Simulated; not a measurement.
**Calculated O-17 NMR of the central transition for MgRh2O4**

Cell: a COD entry, ions relaxed with PBE at fixed cell.

Space group Fd-3m:1 (No. 227); a = 8.5300 Å.

| site | Wyckoff | site symmetry | x | y | z |
| --- | --- | --- | --- | --- | --- |
| Mg | 8a | -43m | 0.5000 | 0.5000 | 0.0000 |
| Rh | 16d | .-3m | 0.1250 | 0.1250 | 0.6250 |
| O | 32e | .3m | 0.8847 | 0.8847 | 0.3847 |

One atom of each set is listed; the run and its k-mesh use a cell of 14 atoms with edges of 6.03, 6.03, 6.03 Å.

The numbers come from a DFT calculation (PBE, plane waves and PAW, scalar-relativistic, 420 eV cutoff, Γ-centred 4×4×4 k-points, Fermi–Dirac smearing 0.02 eV).

O-17 has I = 5/2 and Q = -25.58 mb (Pyykkö 2018); at 7.05 T its Larmor frequency is ν₀ = 40.7 MHz. Only the quadrupole interaction is simulated: positions count from each site's isotropic chemical shift, and J coupling is left out, as are shift anisotropy and dipolar coupling, which fast spinning averages.

Q: Give C_Q, η, the quadrupolar product P_Q = |C_Q|(1 + η²/3)^½, the second-order isotropic shift and the breadth of the pattern (fast magic-angle spinning) for each O site.

A: 

```
site                     first shell  C_Q (MHz)     η  P_Q (MHz)  δ_QIS (ppm)  breadth (kHz)
   O  1 Mg at 1.99 Å, 3 Rh at 2.05 Å       1.18  0.00       1.18        -5.01          0.437
```

δ_QIS = −(ν_Q²/30ν₀²)[I(I+1) − 3/4](1 + η²/3) × 10⁶ ppm with ν_Q = 3|C_Q|/[2I(2I−1)]; it falls as 1/B₀² in ppm, and the breadth as 1/B₀ in kHz.

An axis of threefold or higher order runs through O, so V_zz lies along it and η is zero.

At this cell the PBE pressure is 6 GPa, so with PBE the cell would grow if it were relaxed. Without spin–orbit coupling (the program notes it for Rh) the gradients can shift by some per cent, and by up to a factor of two, as the program warns.

The relaxation (4 steps) took 20 s of wall time (20 s of CPU time) and 0.51 GiB at its peak, on 1 thread of Arm Neoverse V2 (aarch64; 8 cores open to the job, memory cap 3.0 GiB, no GPU), a shared host with a load of 0.4 a core.
